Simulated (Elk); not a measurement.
# Compton profiles of MgB2 (P6/mmm)

```yaml
crystal:
  lattice:
    - [3.08500, 0.00000, 0.00000]
    - [-1.54250, 2.67169, 0.00000]
    - [0.00000, 0.00000, 3.52300]
  atoms:
    - { symbol: Mg, position: [0.00000, 0.00000, 0.00000] }
    - { symbol: B, position: [0.33333, 0.66667, 0.50000] }
    - { symbol: B, position: [0.66667, 0.33333, 0.50000] }
```

The conventional cell has a = 3.085 Å, b = 3.085 Å, c = 3.523 Å, α = 90.00°, β = 90.00°, γ = 120.00°. Mg (atom 1) is surrounded by 12 B at 2.51 Å. B (atom 2) is surrounded by 3 B at 1.78 Å.

Level of theory, where no other is named: PBEsol, all-electron APW+lo in Elk 11.2.3 with local patches, scalar-relativistic. k mesh 8×8×6, Fermi-Dirac smearing of 0.027 eV, RKmax 7.5. Cell and positions are as listed in the database, not relaxed.

The momentum density of the 16 electrons in bands (cores left out) is summed up to 8 bohr⁻¹ and integrated over planes: J(p) = ∬ ρ(p) d²p⊥, in electrons a cell per bohr⁻¹, impulse approximation, no correlation correction.

(1) What are the directional profiles (Cartesian directions)?

(2) How many electrons have |p| along the first direction under 4 bohr⁻¹?

Answers

(1) 

```csv
p (bohr⁻¹),J[x],J[y],J[z]
0.00,6.674,6.751,6.934
0.25,6.556,6.463,6.647
0.50,5.604,5.649,5.782
0.75,4.199,4.199,4.283
1.00,2.900,2.864,2.404
1.25,1.741,1.741,1.688
1.50,1.311,1.340,1.358
1.75,1.061,1.071,1.095
2.00,0.871,0.867,0.889
2.25,0.726,0.711,0.725
2.50,0.592,0.577,0.584
2.75,0.475,0.477,0.470
3.00,0.380,0.391,0.384
3.25,0.309,0.316,0.311
3.50,0.253,0.254,0.250
3.75,0.205,0.204,0.202
4.00,0.165,0.164,0.166
```

(2) Twice the area under J[x] is 15.30 (the cutoff trims the planes, and the coarse grid in p adds an error of a per cent or so) of 16; the rest lies at higher momentum, in the tails that orthogonality to the cores and any tightly bound shells give, or beyond the cutoff.

Caveats: coarse k mesh; this read-out of Elk was held against a second program or published values on a few crystals only; momentum cutoff trims the tails of tight shells; anisotropy of a metal carries mesh noise.

Run time: the Elk run behind this (3 atoms in its input, one SCF iteration) took 29 s of wall time on 2 threads of Arm Neoverse V1. The command was `OMP_NUM_THREADS=2 elk`. The host was shared with other jobs, which can slow a run.
